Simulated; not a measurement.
HfO₂ (Fm-3m) from a database structure (r2SCAN geometry), in the program:

Space group Fm-3m (No. 225). a = 5.058 Å, b = 5.058 Å, c = 5.058 Å, α = 90.00°, β = 90.00°, γ = 90.00°

| atom | site | symmetry | x | y | z |
| --- | --- | --- | --- | --- | --- |
| Hf | 4a | m-3m | 0.0000 | 0.0000 | 0.0000 |
| O | 8c | -43m | 0.2500 | 0.2500 | 0.7500 |

G0W0@PBE with 239 empty bands, a screening cutoff of 220 eV and a 6×6×6 mesh (PAW, contour deformation) gives 5.246 eV over the mesh points, from a PBE gap of 3.803 eV; it sums over 258 bands with 259 plane waves in the screening and a wave cutoff of 420 eV. No extrapolation in bands, cutoff or mesh was made for G0W0. Calculated for a static, non-magnetic cell.

Q: Estimate the gap with mesh 8×8×8, empty bands 52, screening cutoff 80 eV.

A: 5.058 eV (-0.188 eV), from a Kohn-Sham gap of 3.803 eV.

Q: Estimate the gap with frequency model Godby-Needs pole.

A: 5.196 eV (-0.050 eV), from a Kohn-Sham gap of 3.803 eV.

Q: Another run gave a Kohn-Sham gap of 3.803 eV and a G0W0 gap of 5.301 eV, summing over 459 bands with 387 plane waves in the screening and a wave cutoff of 420 eV. What was changed?

A: Empty bands 440, screening cutoff 300 eV. The counts of bands and plane waves show it.

Spin-orbit coupling is left out, which matters wherever the heavy atoms make up the band edges.

Cost: 4 timed runs behind this (inputs of 3 atoms) took 15 to 23 s of wall time each, on one NVIDIA H100 GPU, with 4 threads of AMD EPYC 7R13 (Zen 3). The hosts were shared, so the times are rough. The program was a development build.
